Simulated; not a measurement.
## Field gradients against strain in Li3Sb

```yaml
crystal:
  lattice:
    - [0.00000, 3.27950, 3.27950]
    - [3.27950, 0.00000, 3.27950]
    - [3.27950, 3.27950, 0.00000]
  atoms:
    - { symbol: Li, position: [0.50000, 0.50000, 0.50000] }
    - { symbol: Li, position: [0.25000, 0.25000, 0.25000] }
    - { symbol: Li, position: [0.75000, 0.75000, 0.75000] }
    - { symbol: Sb, position: [0.00000, 0.00000, 0.00000] }
```

Atoms are numbered in the order listed.

The geometry is COD entry 1011380, unchecked; take it as a test cell. It is an old determination, and later ones may differ.

These are results of DFT, LDA, all-electron PAW with datasets made for the crystal, scalar-relativistic, not measurements.

Sampling and basis: a Γ-centred 11×11×11 k mesh, Fermi–Dirac smearing of 0.08 eV, cutoff 140 eV (chosen by the program for this cell), no spin polarisation.

The strain is applied along the Cartesian axes of the cell as listed (the other components stay zero). Fractional coordinates are held (clamped ions).

The columns are Cartesian components of the electric field gradient at the nuclei, in 10²¹ V/m².

No spin–orbit coupling: at heavy atoms the gradients can be off by tens of per cent for that reason.

Only quantities that a quadratic follows smoothly over the whole series are listed; rougher ones are left out.

```
    εzz  Vzz at Sb4
-0.0200       -0.76
-0.0100       -0.38
 0.0000        0.00
 0.0200        0.73
```

Problem. Fit the series and give the gradient–strain slopes.

Solution. Least-squares fits y = p0 + p1 x + p2 x² to the rows give Vzz at Sb4: p1 = 37.3, p2 = -34. The slopes p1 are in 10²¹ V/m² per unit strain, for clamped ions.

Problem. One run, at εzz = 0.0100, is withheld. Predict its row.

Solution. The fits give 0.37; the run gave 0.37.

Time and hardware: 4 timed runs behind this (inputs of 4 atoms) needed 7.2 to 12 s of wall time each, on one thread of Arm Neoverse V1 or Intel Xeon 6975P-C (Granite Rapids). Launch command: `dft run input.yaml --threads 1 --pin off --max-ram 4096MiB --backend cpu --events-out ev --progress --plain --runs-dir out`. The hosts were shared, so the times are rough. The program was a development build.
